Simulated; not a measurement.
Infrared modes and screening in LuF₃ (P-3m1)

Perturbation theory with PBEsol on the PBEsol cell, ground state and force constants on a 6×6×6 mesh. No spin polarisation and no zero-point or thermal motion.

Space group P-3m1 (No. 164), trigonal; a = 3.864 Å, c = 4.261 Å in the conventional setting, 13.77 Å³ an atom. Around Lu lie 8 F at 2.13–2.28 Å; around F lie 3 Lu at 2.28 Å and 3 F at 2.41 Å; around F lie 2 Lu at 2.13 Å.

```
CELL_PARAMETERS angstrom
3.86395 0.00000 0.00000
-1.93198 3.34628 0.00000
0.00000 0.00000 4.26062
ATOMIC_POSITIONS crystal
Lu 0.00000 0.00000 0.50000
F 0.33333 0.66667 0.60723
F 0.66667 0.33333 0.39277
F 0.00000 0.00000 0.00000
```

Optical modes without the longitudinal term:

| ω (cm⁻¹) | degeneracy | IR intensity, summed over the level ((D/Å)²/amu) |
| --- | --- | --- |
| 130 | 2 | 6.66 |
| 217 | 1 | 0.00 |
| 220 | 1 | 3.03 |
| 240 | 2 | 10.09 |
| 418 | 1 | 7.63 |
| 443 | 2 | 0.00 |

All optical modes at Γ are real, from 130 to 443 cm⁻¹ without the longitudinal term; this says nothing of other wave vectors. With the long-range field the highest mode reaches 566 cm⁻¹. Of the real levels 4 are infrared active, the strongest at 240 cm⁻¹.

The electronic dielectric tensor ε∞ is 2.48 along x and y, 2.47 along z. With the ions relaxed, ε⁰ is 13.6 along x and y, 6.6 along z. Born charges, averaged over directions: Lu +3.82, F -1.30 to -1.26 e.

For comparison, on the r2SCAN cell the mean ε∞ is 2.34 with r2SCAN (ground state on 6×6×6; least gap 7.26 eV), 2.45 with PBE (ground state on 6×6×6; least gap 6.79 eV).

The runs are scalar-relativistic, without spin-orbit coupling.

Timing: 8 timed runs behind this took 7 to 58 s of wall time each (median 34 s), on 2 threads of Arm Neoverse V2. Of these: PBE band structure (4 atoms), 7 s; r2SCAN single point (4 atoms), 12 s; PBEsol relaxation (4 atoms), 31 s; PBE relaxation (4 atoms), 37 s; r2SCAN relaxation (4 atoms), 42 s; PBEsol phonon run, 55 s. The times give a sense of scale, and aren't a controlled comparison. The hosts were shared with other jobs. The program was a development build.
